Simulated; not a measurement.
# Two runs on YAl2

The cell is the one relaxed in the Materials Project (mp-2322), not relaxed further here; entries there can be hypothetical.

First run: DFT, PBE, all-electron PAW with datasets made for the crystal, scalar-relativistic.

Command: `dft run input.yaml --threads 2 --pin off --max-ram 6144MiB --backend cpu --events-out ev --progress --plain --runs-dir out` The run took about 13 s on 2 threads of a shared machine.

```yaml
crystal:
  lattice:
    - [0.0, 3.9244367451, 3.9244367451]
    - [3.9244367451, 0.0, 3.9244367451]
    - [3.9244367451, 3.9244367451, 0.0]
  atoms:
    - { symbol: "Y", position: [0.25, 0.25, 0.25] }
    - { symbol: "Y", position: [0.0, 0.0, 0.0] }
    - { symbol: Al, position: [0.625, 0.125, 0.625] }
    - { symbol: Al, position: [0.625, 0.625, 0.125] }
    - { symbol: Al, position: [0.125, 0.625, 0.625] }
    - { symbol: Al, position: [0.625, 0.625, 0.625] }
kpoints:
  mp_grid: { grid: [8, 8, 8] }
  band_path:
    path:
      - [0.0, 0.0, 0.0]
      - [0.5, 0.0, 0.5]
      - [0.625, 0.25, 0.625]
      - [0.375, 0.375, 0.75]
      - [0.0, 0.0, 0.0]
      - [0.5, 0.5, 0.5]
      - [0.5, 0.25, 0.75]
      - [0.5, 0.0, 0.5]
    npoints: 8
scf:
  occupations: { method: fermi_dirac, width: 0.03 }
hamiltonian:
  xc: pbe
  pseudopotentials: { kind: all_electron, datasets: crystal }
output:
  forces: true
  stress: true
  eigenvalues: true
  efg: { contact_densities: true }
```

Result: converged; pressure 0.82 GPa; no gap on the k mesh; 9 SCF iterations.

The input is then changed:

```diff
@@ -12,5 +12,5 @@
     - { symbol: Al, position: [0.625, 0.625, 0.625] }
 kpoints:
-  mp_grid: { grid: [8, 8, 8] }
+  mp_grid: { grid: [4, 4, 4] }
   band_path:
     path:
```

(1) What does the second run give?

## Answers

(1) It converged; energy at zero smearing -15.6 meV/atom from the first run; pressure 1.10 GPa; no gap on the k mesh; 10 SCF iterations.
